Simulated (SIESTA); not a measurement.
Crystal: MnSe.

```
Se Mn
1.0
     0.00000    2.91000    2.91000
     2.91000    0.00000    2.91000
     2.91000    2.91000    0.00000
Se Mn
1 1
Direct
  0.75000 0.75000 0.75000
  0.00000 0.00000 0.00000
```

Base run:

```yaml
Program: SIESTA 5.4.2
Functional: LDA
Potentials_or_basis: PseudoDojo 0.4 standard (LDA files)
Basis: DZP (energy shift 0.003 Ry; two zetas on semicore shells)
Grid_cutoff: 800 Ry
Energy_shift: 0.003 Ry
k_mesh: 8 × 8 × 8
Occupations: fermi-dirac, width 0.05 eV
Spin: collinear spin, ferromagnetic start
Starting_moments: "[0.0, 4.0] μB"
```

Its results: band gap on the k mesh none (metal or under the smearing width); pressure -2.4 GPa; net moment 4.85 μB per cell; site moments Se +0.17; Mn +4.68 μB.

Question: The run is repeated on the same cell with these changes: functional from LDA to PBEsol; potentials or basis from PseudoDojo 0.4 standard (LDA files) to PseudoDojo 0.4 standard (PBEsol files). What comes out?

Answer: Band gap on the k mesh none (metal or under the smearing width); pressure 0.3 GPa; net moment 4.91 μB per cell; site moments Se +0.15; Mn +4.76 μB.

Caveats: short orbitals over semicore shells can move pressures by several GPa; the basis of atomic orbitals isn't converged, which shifts pressures, moduli and gaps; a cell with one magnetic atom can't hold antiferromagnetic order, which such compounds often take; semilocal functionals often make such compounds metallic where correlation or magnetic order opens a gap, which also shifts bond lengths.

Not every run made on this cell is shown here.

Wall-clock times with 2 atoms in the input: LDA band structure, 57 s; PBEsol band structure, 58 s. They ran on one thread of Arm Neoverse V1. Launch command of the longer: `siesta < MnSe.fdf > MnSe.out 2>&1`. Each time covers all that its run computed. The hosts were shared, so the times are rough.
